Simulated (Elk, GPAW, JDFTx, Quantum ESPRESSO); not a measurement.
## One calculation of BP, 4 ways

```
P B
1.0
     0.00000    2.26900    2.26900
     2.26900    0.00000    2.26900
     2.26900    2.26900    0.00000
P B
1 1
Direct
  0.75000 0.75000 0.75000
  0.00000 0.00000 0.00000
```

Alike in all runs: task equation of state; functional LDA; k mesh 10 × 10 × 10; occupations fermi-dirac, width 0.05 eV; no spin polarisation; no spin-orbit coupling. LDA stands for any of its common fits.

```csv
program and potentials,plane-wave cutoff (eV),notes,equilibrium volume (Å³/atom),bulk modulus (GPa)
"GPAW, PAW data sets generated for this functional",800,-,11.34,176.0
"Quantum ESPRESSO, PseudoDojo 0.4.1 SR LDA standard",1034,-,11.29,174.7
"Elk, all-electron APW+lo, large basis",-,-,11.32,175.8
"JDFTx, PseudoDojo-SR-LDA-0.4.1-standard",1034,-,11.29,174.7
```

The equilibrium volume spans 11.29 (Quantum ESPRESSO, PseudoDojo 0.4.1 SR LDA standard) to 11.34 Å³/atom (GPAW, PAW data sets generated for this functional), with all-electron results at 11.32. The bulk modulus spans 174.7 (JDFTx, PseudoDojo-SR-LDA-0.4.1-standard) to 176.0 GPa (GPAW, PAW data sets generated for this functional), with all-electron results at 175.8.

Differences between rows come from potentials, basis sets and numerical settings, since the functional is the same but for its coding. Runs on potential files found faulty are left out.

The four runs describe the same stiff, compact zincblende crystal. Quantum ESPRESSO and JDFTx, which share their potentials, agree to every printed digit, so their small offset from the all-electron result probably comes from the pseudopotentials rather than from either code. Across the rows the larger volume goes with the larger bulk modulus, the reverse of what compressing a single equation of state would give. The spread in stiffness therefore reflects slight differences in the curvature of the energy curves, not merely the shift in equilibrium volume.

The high bulk modulus follows from short, strong sp³ bonds with little polarity, boron and phosphorus being close in electronegativity. Boron's 2p shell has no p core beneath it and stays compact, which favours short bonds and strong overlap. All the volumes lie somewhat below experiment, as expected from LDA overbinding, with the neglect of zero-point expansion adding a little. Agreement between the codes thus supports the numerical reliability of the LDA result, not the accuracy of the functional.

Wall-clock times with 2 atoms in the input, where recorded: LDA equation of state in Quantum ESPRESSO, 67 s on one thread of Arm Neoverse V2. The times give a sense of scale. The hosts were shared with other jobs, which can slow a run. The version of Quantum ESPRESSO was 7.5.
